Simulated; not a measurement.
## MgTe (P6_3/mmc) at 3 levels of theory

One geometry, relaxed with PBE; plane waves with PAW potentials, scalar-relativistic. No spin polarisation. Gaps are the least over mesh and band path; pressure is positive in compression, and isn't given for hybrids.

```cif
data_structure
_symmetry_space_group_name_H-M 'P6_3/mmc'
_symmetry_Int_Tables_number 194
_cell_length_a 4.2344
_cell_length_b 4.2344
_cell_length_c 6.8785
_cell_angle_alpha 90.000
_cell_angle_beta 90.000
_cell_angle_gamma 120.000
_cell_volume 106.81
loop_
_atom_site_label
_atom_site_type_symbol
_atom_site_symmetry_multiplicity
_atom_site_Wyckoff_symbol
_atom_site_fract_x
_atom_site_fract_y
_atom_site_fract_z
_atom_site_occupancy
Mg1 Mg 2 a 0.00000 0.00000 0.50000 1
Te1 Te 2 c 0.33333 0.66667 0.25000 1
```

| level | cutoff (eV) | k mesh | gap (eV) | pressure (GPa) |
| --- | --- | --- | --- | --- |
| PBE | 420 | 6×6×4 | 0.83 | 0.0 |

**Question.** What comes out on the same cell with r2SCAN, HSE06?

**Answer.**
```csv
level,cutoff (eV),k mesh,gap (eV),pressure (GPa)
r2SCAN,500,6×6×4,1.38,-0.7
HSE06,420,6×6×4,1.48,-
```

Spin-orbit coupling matters for the bands of heavy elements and is left out.

Another cell of MgTe relaxed alike, in P6_3mc, lies 50 meV/atom lower, so this cell isn't the stable form at this level.

It was relaxed from a Materials Project cell.

Wall-clock times with 4 atoms in the input, where recorded: PBE cell relaxation (2 runs), 8.5 to 11 s each; PBE single point, 31 s; r2SCAN single point, 44 s; HSE06 single point, 13 min. They ran on one thread of Intel Xeon 6975P-C (Granite Rapids). Each time covers all that its run computed. The hosts were shared with other jobs. The program was a development build.
